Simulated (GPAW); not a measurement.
The system is TlI.

```
Tl I
1.0
     4.19800    0.00000    0.00000
     0.00000    4.19800    0.00000
     0.00000    0.00000    4.19800
Tl I
1 1
Cartesian
  0.0000 0.0000 0.0000
  2.0990 2.0990 2.0990
```

Base run:

```yaml
Program: GPAW 26.7.0
Functional: HSE06
Potentials_or_basis: GPAW PAW data sets (gpaw-data 1.2.1)
Cutoff: 450 eV
Basis: pw
k_mesh: 4 × 4 × 4
Occupations: fermi-dirac, width 0.05 eV
Spin: no spin polarisation
```

Its results: band gap on the k mesh 2.12 eV, indirect (least direct gap 2.46 eV).

Task: The run is repeated on the same cell with these changes: functional from HSE06 to r2SCAN; cutoff from 450 eV to 600 eV; k mesh from 4 × 4 × 4 to 6 × 6 × 6. What comes out?

Result: Band gap on the k mesh 1.93 eV, indirect (least direct gap 2.37 eV).

Several settings changed at once, so the effect can't be laid on one alone.

Caveats: spin-orbit coupling is left out, which as a rule narrows the gap of such compounds by several tenths of an eV; exact exchange converges slowly with the k mesh, and this mesh is small (some runs).

Not every run made on this cell is shown here.

Wall-clock times with 2 atoms in the input: r2SCAN band structure, 3.2 min on one thread of Intel Xeon Platinum 8488C (Sapphire Rapids); HSE06 single point, 15 min on 8 MPI ranks of Intel Xeon 6975P-C (Granite Rapids). This isn't a like-for-like benchmark. The hosts were shared, so the times are rough.
